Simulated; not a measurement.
Ti3Sn:

```
Sn Ti
1.0
     0.00000    3.30520    3.30520
     3.30520    0.00000    3.30520
     3.30520    3.30520    0.00000
Sn Ti
1 3
Direct
  0.50000 0.50000 0.50000
  0.00000 0.00000 0.00000
  0.25000 0.25000 0.25000
  0.75000 0.75000 0.75000
```

Measurements of this composition are mostly on another form, of space group No. 194.

| Item | Value |
| --- | --- |
| Program | unnamed code |
| Task | relaxation of cell and atoms |
| Functional | PBEsol |
| Potentials or basis | built-in PAW |
| Cutoff | 420 eV (not typed: the program's choice for these potentials) |
| k mesh | 7 × 7 × 7 |
| Occupations | fermi-dirac, width 0.05 eV |
| Spin | no spin polarisation |

At the start: volume 18.05 Å³/atom.

Task: Where does the relaxation end?

Result: It ends after 4 steps and the volume is 17.25 Å³/atom (-4.5 %); space group Fm-3m (No. 225, to 0.05 Å).

The path:
```csv
step,energy change (eV),largest force (eV/Å),volume (Å³)
1,0.0000,0.0000,72.21
2,-0.0545,0.0000,69.35
3,-0.0554,0.0000,68.99
4,-0.0547,0.0000,68.99
```

Final structure:
```
CELL_PARAMETERS angstrom
0.00000 3.25529 3.25529
3.25529 0.00000 3.25529
3.25529 3.25529 0.00000
ATOMIC_POSITIONS crystal
Sn 0.50000 0.50000 0.50000
Ti 0.00000 0.00000 0.00000
Ti 0.25000 0.25000 0.25000
Ti 0.75000 0.75000 0.75000
```

Caveat: the plane-wave basis is chosen anew once the cell has moved, so the energies of steps on either side of that aren't comparable; the PAW data sets come from PBE, with cores solved anew for the run's functional, which leaves a small shift of forces and pressure.

Cost: the PBEsol cell relaxation behind this (4 atoms in its input) took 9.2 s (wall time) on 2 threads of Arm Neoverse V2, with a peak memory of 0.38 GiB. The command was `dft run input.yaml --threads 2 --pin off --max-ram 5632MiB --backend cpu --events-out ev --progress --plain --runs-dir out`. The host was shared, and the program was a development build.
